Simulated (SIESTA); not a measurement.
Runs of SIESTA 5.4.2 on GeI2. The cell holds a slab with vacuum, 6 atoms: a = 4.130 Å, b = 4.130 Å, c = 25.185 Å, α = 90.00°, β = 90.00°, γ = 120.00°. 

| level | potentials or basis | gap on the mesh (eV) | largest force (eV/Å) |
| --- | --- | --- | --- |
| WC | PseudoDojo 0.4 standard (PBEsol files), DZP (energy shift 0.003 Ry; two zetas on semicore shells) | (d) | (b) |
| BLYP | PseudoDojo 0.4 standard (PBE files), DZP (energy shift 0.003 Ry; two zetas on semicore shells) | 2.16 | (c) |
| PBE | PseudoDojo 0.4 standard (PBE files), DZP (energy shift 0.003 Ry; two zetas on semicore shells) | 2.09 | 0.83 |
| LDA | PseudoDojo 0.4 standard (LDA files), DZP (energy shift 0.003 Ry; two zetas on semicore shells) | 2.00 | 0.48 |
| revPBE | PseudoDojo 0.4 standard (PBE files), DZP (energy shift 0.003 Ry; two zetas on semicore shells) | 2.13 | 0.95 |
| AM05 | PseudoDojo 0.4 standard (PBEsol files), DZP (energy shift 0.003 Ry; two zetas on semicore shells) | (a) | 0.55 |
| PW91 | PseudoDojo 0.4 standard (PBE files), DZP (energy shift 0.003 Ry; two zetas on semicore shells) | 2.08 | 0.83 |
| PBEsol | PseudoDojo 0.4 standard (PBEsol files), DZP (energy shift 0.003 Ry; two zetas on semicore shells) | 2.02 | 0.55 |

Alike in all rows: task band structure; no spin polarisation; cell as given; k mesh 8 × 8 × 1; smearing fermi-dirac 0.05 eV; grid cutoff 800 Ry; energy shift 0.003 Ry.

Fill in the values left out.

(a) 2.07; (b) 0.56; (c) 1.20; (d) 2.03.

Caveats: spin-orbit coupling is left out, which moves the levels of the heavy elements; the cell's inner coordinates are idealised or old, which leaves forces on the atoms; the basis of atomic orbitals isn't converged, which shifts pressures, moduli and gaps; the potentials were made for another functional, which shifts forces and pressure (some runs).

A k mesh can miss the band edges, and the runs leave out spin-orbit coupling on Ge, I.

Not every run made on this cell is shown here.

Run times: 8 timed runs behind this (inputs of 6 atoms) needed 39 to 51 s of wall time each (median 47 s), on one thread of AMD EPYC 9R45 (Zen 5). For example: LDA band structure, 39 s; PBEsol band structure, 46 s; BLYP band structure, 46 s; PBE band structure, 47 s; AM05 band structure, 48 s; PW91 band structure, 51 s. Launch command of the longest: `siesta GeI2.fdf > GeI2.out 2>&1`. Each time covers all that its run computed. The hosts were shared, so the times are rough.
